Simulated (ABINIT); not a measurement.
## YSi: single point with LDA

Crystal: YSi.

```
Y Si
1.0
     2.14330   -5.28377    0.00000
     2.14330    5.28377    0.00000
     0.00000    0.00000    3.83365
Y Si
2 2
Cartesian
  2.1433 -3.7977 0.9584
  2.1433 3.7977 2.8752
  2.1433 -0.7981 0.9584
  2.1433 0.7981 2.8752
```

The cell is a database's computed one.

* Program: ABINIT 10.8.3 (patched build)
* Task: single point
* Functional: LDA
* Potentials or basis: PseudoDojo NC SR LDA v0.4 stringent
* Cutoff: 816 eV
* k mesh: 5 × 5 × 5
* Occupations: fermi-dirac, width 0.05 eV
* Spin: no spin polarisation

```
Pressure                                              : -5.3 GPa
Largest force                                         : 0.110 eV/Å
Band gap on the k mesh                                : none (metal or under the smearing width)
Valence electrons inside the program's atomic spheres : Y 7.50; Si 1.75
```

Forces on the atoms (eV/Å):
```
Y    0.000 -0.110  0.000
Y    0.000  0.110  0.000
Si   0.000 -0.029  0.000
Si   0.000  0.029  0.000
```

Stress tensor (GPa, compression positive):
```
-5.86  0.00  0.00
 0.00 -5.75  0.00
 0.00  0.00 -4.40
```

Levels at points of the mesh, in eV from the Fermi level:
| k point | band 12 | band 13 | band 14 | band 15 | band 16 | band 17 | band 18 | band 19 |
| --- | --- | --- | --- | --- | --- | --- | --- | --- |
| (0.00, 0.00, 0.00) | -2.21 | -1.51 | -1.14 | 0.33 | 0.86 | 1.83 | 2.65 | 2.79 |

Wall time 110 s on 1 thread of Intel(R) Xeon(R) Platinum 8259CL CPU @ 2.50GHz (Skylake/Cascade Lake), on a shared host, peak memory 0.11 GiB.

Caveat: the cutoff is short for stress, so the pressure is rough.
